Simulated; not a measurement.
LiVSe2:

```
Se V Li
1.0
     3.53423    0.00000    0.00000
    -1.76711    3.06073    0.00000
     0.00000    0.00000    6.45916
Se V Li
2 1 1
Cartesian
  1.7671 1.0202 4.9524
  0.0000 2.0405 1.5067
  0.0000 0.0000 0.0000
  0.0000 0.0000 3.2296
```

The cell comes from a database or a generator and needn't be the stable form of this composition.

```yaml
Program: an electronic-structure code
Task: single point
Functional: PBE
Potentials_or_basis: built-in PAW
Cutoff: "420 eV (not typed: the program's choice for these potentials)"
k_mesh: 9 × 9 × 4
Occupations: fermi-dirac, width 0.05 eV
Spin: collinear spin, ferromagnetic start
Starting_moments: "[0.0, 0.0, 2.0, 0.0] μB"
```

On this cell: pressure 4.2 GPa; largest force 0.095 eV/Å; net moment 1.98 μB per cell; site moments Se -0.04; V +1.74; Li +0.00 μB; band gap on the k mesh none (metal or under the smearing width).

The same run follows on a disturbed copy (atoms moved at random, drawn with an rms of 0.05 Å):

```
CELL_PARAMETERS angstrom
3.53423 0.00000 0.00000
-1.76711 3.06073 0.00000
0.00000 0.00000 6.45916
ATOMIC_POSITIONS crystal
Se 0.67166 0.34742 0.76386
Se 0.33629 0.67513 0.23349
V 0.99733 0.99093 0.99485
Li 0.99878 0.01238 0.49840
```

What changes?

The energy (extrapolated to zero smearing) moves by +4.1 meV/atom; pressure 4.0 GPa; largest force 0.505 eV/Å; net moment 1.98 μB per cell; site moments Se -0.04, -0.05; V +1.72; Li +0.00 μB; band gap on the k mesh none (metal or under the smearing width).

Forces in eV/Å, atoms in the order of the input:
```
Se   0.027 -0.288 -0.142
Se   0.019 -0.120 -0.114
V   -0.071  0.406  0.292
Li   0.025  0.002 -0.036
```

Stress tensor (GPa, compression positive):
```
 5.34  0.07 -0.01
 0.07  6.01  0.44
-0.01  0.44  0.70
```

Of two timed runs behind this (PBE single point; inputs of 4 atoms), the shorter needed 9.3 s of wall time and the longer 47 s, on 2 threads of Arm Neoverse V1. Launch command: `dft run input.yaml --threads 2 --pin off --max-ram 5120MiB --backend cpu --events-out ev --progress --plain --runs-dir out`. The hosts were shared, so the times are rough. The program was a development build.
